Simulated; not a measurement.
One run on RbO (Cmcm): cone of 30 degrees at 0 of the way from Γ to Y

Level of theory: DFT, PBE, PAW with the program's default frozen-core files, scalar-relativistic.

Command: `dft run input.yaml --threads 2 --pin off --max-ram 6144MiB --backend cpu --events-out ev --progress --plain --runs-dir out`

```yaml
crystal:
  lattice:
    - [1.969176, -5.267562, 0.0]
    - [1.969176, 5.267562, 0.0]
    - [0.0, 0.0, 4.256499]
  atoms:
    - { symbol: Rb, position: [0.626044, 0.373956, 0.25] }
    - { symbol: Rb, position: [0.373956, 0.626044, 0.75] }
    - { symbol: O, position: [0.91859, 0.08141, 0.25], spin: 1.0, spin_axis: [0.5, 0.0, 0.8660254] }
    - { symbol: O, position: [0.08141, 0.91859, 0.75], spin: 1.0, spin_axis: [0.5, 0.0, 0.8660254] }
magnetization:
  noncollinear: true
  spin_spiral: { q: [0.0, 0.0, 0.0] }
  spin_locking: { lock_directions: true }
kpoints:
  mp_grid: { grid: [8, 8, 5] }
scf:
  occupations: { method: fermi_dirac, width: 0.08 }
  lower_state_search: "off"
hamiltonian:
  xc: pbe
  pseudopotentials: { kind: paw }
output:
  eigenvalues: false
```

Output:

```
Warning: magnetization.spin_spiral: disabling space-group detection — beside a Hubbard shell, its report or a lock it is not worked out which of the operations that keep the spiral keep those too, and one that does not would average them into another order's, and files of the run's orbitals state none, so no spatial operation reduces the k-mesh or symmetrises the density; of a planar spiral with n …
settings of this run that can trade accuracy for cost: output.eigenvalues: false. Do not mix this run's numbers with those of runs without the same settings; the input reference describes each key
Engine: dft
Pseudopotentials: kind: paw
Pseudopotential: Rb, paw, valence charge 9, recommended cutoff 420 eV (normal), Rb.paw
Pseudopotential: O, paw, valence charge 6, recommended cutoff 420 eV (normal), O.paw
Functional definition: PBE
  parameter kappa = 0.804
  parameter beta = 0.06672455060314922
  exchange = pbe_x(kappa = kappa, mu = beta*pi^2/3)
  correlation = pbe_c(beta = beta)
Crystal: 4 atoms, lattice volume = 88.303 Å³
Basis set: ecut = 420 eV, 1717 PW (Γ)
Bands: 38, of which v1, the nominal top of the filled ones, is band 30 counted from 1 (29 counted from 0)
Symmetry: 1 space group operations
k-points: 320
Spin spiral: q = (0, 0, 0) of the reciprocal vectors; moments are told in the frame that turns with it, a site's in that at the site
Non-local potential: Rb, projectors of the file, l = 0: 3, l = 1: 2, l = 2: 2
Non-local potential: O, projectors of the file, l = 0: 2, l = 1: 2, l = 2: 1
PAW form: soft (Blöchl's): semilocal exchange-correlation on the pseudo side does not see the compensation charge
PAW one-centre angular grid: Rb, 110 points (default); XC on 64 Gauss nodes
PAW one-centre angular grid: O, 110 points (default); XC on 64 Gauss nodes
Initial density: superposition of atomic densities (chi_scale 0.1, normalization cell, long waves kept (reshape's long-wave potential 0.02 eV rms))
Starting moments: Σ|m| = 2 μB on 2 of 4 sites
Initial wavefunctions: pseudopotential atomic-orbital guess
Functional: x = pbe(κ = 0.804, μ = 0.2195149727645171), c = pbe(β = 0.06672455060314922)
SCF iter   1: F=-7660.763438 eV  HF=-7669.163537 eV  |F-HF|=8.40e0  |Δ(HF+E_count)|=         —  Δρ=1.02e-1  dr2=9.54e0  dr2_m=1.25e-1  ethr=3.10e-3  |M|=2.00e0 ∫|m|=2.09e0 μB  |m|>n=0.0e0 m-floor=0.0e0 τ_xc=7.8e-8 mc-row=0.0e0  β_m=0.30  ⟨swp⟩=7.6  Hψ=55240  notcnv=0  defer=208
preconditioner: auto → Kerker (q_TF=auto, 2.279 Å⁻¹)  [metal: Δε(μ)=0.033 eV  Ē_g=11.794 eV  σ=0.080 eV  W_gap=0.10  n_scr=20 (ndim 8)  ℏωp=20.1 eV  f_vac=0.000  D(μ)=1.00/eV (n_scr^D=2)]
[...]
SCF iter   9: F=-7666.985214 eV  HF=-7666.985214 eV  |F-HF|=3.36e-7  |Δ(HF+E_count)|=   1.05e-5  Δρ=4.84e-5  dr2=3.47e-6  dr2_m=1.80e-7  ethr=1.75e-7  |M|=2.00e0 ∫|m|=2.08e0 μB  |m|>n=0.0e0 m-floor=0.0e0 τ_xc=7.6e-8 mc-row=0.0e0  β_m=0.95  ⟨swp⟩=2.0  Hψ=19210  notcnv=0  defer=640
[...]
  site 3: m = (+0.4868, +0.0000, +0.8432) μB, |m| = 0.9736 μB  (R = 1.13 Å)
--- Magnetisation constraints (ε_frz = 1.0e-4 eV) ---
  site  kind           target                            achieved (μB)             |Δ|max (μB)  g (eV/μB)                    λ_eff  esc  ok   flags
  2     per_site_axis  ê (+0.500, +0.000, +0.866) ≥0.00  (+0.487, +0.000, +0.843)  3.05e-7      (+5.8e-7, +6.1e-7, -3.4e-7)  1.000  0    yes
  3     per_site_axis  ê (+0.500, +0.000, +0.866) ≥0.00  (+0.487, +0.000, +0.843)  3.20e-7      (+5.6e-7, +6.4e-7, -3.2e-7)  1.000  0    yes
Free energy (F): -7666.985215 eV
Harris-Foulkes:  -7666.985215 eV  (|F-HF|=2.82e-9)
Internal energy: -7666.968832 eV  (E = F + TS)
E sigma→0 (E₀):  -7666.977024 eV
Entropy (-TS):   -0.016384 eV (-4.096 meV/atom)
Fermi energy:    4.443334 eV
--- Per-component energies (eV) ---
  E_band       = -156.002183
  E_kinetic    = 728.541255
  E_local      = -1694.751878  (includes V_loc(G=0)·N_el)
  E_nonlocal   = 444.169508
  E_hartree    = 485.043684
  E_xc         = -408.032114
  E_vxc        = -460.925189  (∫ρ·V_xc dr)
  E_paw        = -5550.259651  (= ΣΔE_a)
  E_vpaw       = -143.127760  (= ΣTr[D̂ρ^β])
  E_aug_tail   = 0.004605  (compensation charges beyond the density's cutoff)
  E_constr_dc  = 0.000000  (∫m·b dr)
  E_ewald      = -1671.684242
  E_smearing   = -0.016384  (= −TS)
  E_closure    = -0.000000  (closes the sum)
  E_penalty    = 0.000000  (constraint; not in F)
  Σ components = -7666.985215   (vs F -7666.985215, Δ=0.00e0)
settings of this run that can trade accuracy for cost: output.eigenvalues: false. Do not mix this run's numbers with those of runs without the same settings; the input reference describes each key
```

Site moments (μB): Rb1 0.01, Rb2 0.01, O3 0.97, O4 0.97. Cell moment 2.00 μB in the turning frame.

The runs typed with the search for lower states off end where their start leads. None of this fixes the real material's magnetic order: only patterns that fit the cell were computed, at zero temperature, with a functional that can overstate moments.

It took 2.9 min on 2 threads of Arm Neoverse V1, on a shared host, peak memory 1.6 GiB.
